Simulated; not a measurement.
## MgPH16NO10, one structure, two calculations

Cell: a Materials Project structure (computed, not necessarily an observed phase).

Space group Pmn2_1 (No. 31); a = 7.0560, b = 6.0936, c = 11.2870 Å.

| site | Wyckoff | site symmetry | x | y | z |
| --- | --- | --- | --- | --- | --- |
| Mg | 2a | m.. | 0.5000 | 0.3753 | 0.8717 |
| H3 | 2a | m.. | 0.5000 | 0.7150 | 0.6964 |
| H5 | 2a | m.. | 0.5000 | 0.8241 | 0.8262 |
| H7 | 4b | 1 | 0.3834 | 0.0045 | 0.9991 |
| H11 | 4b | 1 | 0.3027 | 0.2027 | 0.6779 |
| H15 | 4b | 1 | 0.1837 | 0.1699 | 0.7986 |
| H19 | 4b | 1 | 0.2541 | 0.6406 | 0.0000 |
| H23 | 4b | 1 | 0.1790 | 0.3947 | 0.0112 |
| H27 | 2a | m.. | 0.5000 | 0.2183 | 0.2840 |
| H29 | 2a | m.. | 0.5000 | 0.3368 | 0.1436 |
| H31 | 4b | 1 | 0.3808 | 0.4606 | 0.2516 |
| P | 2a | m.. | 0.5000 | 0.9886 | 0.5003 |
| N | 2a | m.. | 0.5000 | 0.3660 | 0.2339 |
| O39 | 2a | m.. | 0.5000 | 0.9763 | 0.3621 |
| O41 | 2a | m.. | 0.5000 | 0.7511 | 0.5517 |
| O43 | 4b | 1 | 0.3187 | 0.1104 | 0.5440 |
| O47 | 2a | m.. | 0.5000 | 0.6830 | 0.7842 |
| O49 | 2a | m.. | 0.5000 | 0.0659 | 0.9598 |
| O51 | 4b | 1 | 0.2842 | 0.2624 | 0.7606 |
| O55 | 4b | 1 | 0.2938 | 0.4844 | 0.9888 |

One atom of each set is listed.

First run. Level of theory: DFT, PBE, plane waves and PAW, scalar-relativistic, 420 eV cutoff, Γ-centred 3×4×2 k-points, Fermi–Dirac smearing 0.02 eV.

```tsv
site	V_zz (10²¹ V/m²)	η
Mg	0.68	0.28
H5	3.69	0.12
H11	2.53	0.13
H23	2.54	0.17
H27	1.99	0.02
P	0.11	0.51
N	-1.00	0.40
O39	8.49	0.02
O41	8.33	0.01
O43	8.67	0.16
O47	-14.14	0.75
O49	-11.44	0.85
O51	-11.69	0.79
O55	-12.34	0.71
```

Second run. The same atoms and settings, except that the functional is r2SCAN and the cutoff is 500 eV.

**Question.** What does the second run give?

**Answer.** 

```
site    V_zz     η  change of V_zz
  Mg    0.68  0.26            0.00
  H5    3.61  0.13           -0.08
 H11    2.43  0.14           -0.10
 H23    2.44  0.18           -0.10
 H27    1.90  0.03           -0.09
   P    0.14  0.28           +0.03
   N   -1.06  0.39           -0.06
 O39    8.66  0.01           +0.17
 O41    8.53  0.01           +0.20
 O43    8.82  0.15           +0.15
 O47  -14.37  0.76           -0.23
 O49  -11.82  0.85           -0.38
 O51  -12.00  0.80           -0.31
 O55  -12.57  0.72           -0.23
```

The largest change of V_zz is on O49, from -11.44 to -11.82. In per cent, |V_zz| changes by 0 on Mg, -4 to -2 on H, +6 on N, +2 to +3 on O (all sites that start above 0.5). Where |V_zz| stays above 0.1, η moves most on P, from 0.51 to 0.28. The table leaves out 6 of the 20 sites, with |V_zz| up to 3.02; their tensors move by 0.11 at most along any direction. The statements above cover all sites.

The lattice is static: at room temperature ammonium and water may turn and average the couplings of their hydrogen.
For the first run: The largest force is 0.3 eV/Å, so the atoms aren't at the calculated equilibrium and relaxing them would move these values.
For the second run: The largest force is 0.6 eV/Å, so the atoms aren't at the calculated equilibrium and relaxing them would move these values.

Timing: of two timed runs behind this (inputs of 58 atoms), the shorter took 98 s of wall time and the longer 3.6 min, on one thread of Intel Xeon Platinum 8375C (Ice Lake). Launch command: `dft run input.yaml --threads 1 --pin off --max-ram 2560MiB --backend cpu --events-out ev --progress --plain --runs-dir out`. The hosts were shared with other jobs. The program was a development build.
